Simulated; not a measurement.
A surface is cut from this relaxed crystal of HfS:

```yaml
crystal:
  lattice:
    - [3.35843, 0.00000, 0.00000]
    - [-1.67921, 2.90848, 0.00000]
    - [0.00000, 0.00000, 3.40749]
  atoms:
    - { symbol: Hf, position: [0.00000, 0.00000, 0.00000] }
    - { symbol: S, position: [0.66667, 0.33333, 0.50000] }
```

Miller indices refer to the conventional cell of P-6m2 (No. 187), a = 3.358 Å, b = 3.358 Å, c = 3.407 Å, α = 90.00°, β = 90.00°, γ = 120.00°.

These are results of DFT PBEsol, scalar-relativistic, plane waves, PAW, not measurements. Cutoff 420 eV, Gaussian smearing of 0.10 eV, no spin polarisation. A dipole correction acts along the normal.

The work function read from the bulk's Fermi level differs by 0.25 eV, so the slab's middle doesn't match the bulk reference (too thin, or relaxed to another structure or magnetic state).

A relaxed slab with low-index faces, about a nanometre thick, has these properties:

```json
{
  "Surface energy (mean of both faces)": "2.77 J/m²",
  "Work function": "3.44 eV (top), 5.84 eV (bottom)",
  "Dipole of the slab along +c, per cell": "0.20 e·Å"
}
```

Task: Which low-index plane was cut, and which atoms end it?

Result: The (101) plane, with Hf in the top plane and S in the bottom one as cut, before relaxation. The planes from bottom to top: S, Hf, S, Hf, S, Hf, S, Hf, S, Hf.

Spin-orbit coupling is left out, which matters for the bands of heavy elements.

Wall-clock times, where recorded: PBEsol cell relaxation (2 atoms), 46 s on one thread of Arm Neoverse V1; PBEsol single point (2 runs, 2 to 10 atoms), 39 s to 4 min each on one thread of virtual AMD Turin (Zen 5); PBEsol relaxation (10 atoms), 20 min on one thread of virtual AMD Turin (Zen 5). The times give a sense of scale, and aren't a controlled comparison. The hosts were shared, and the program was a development build.
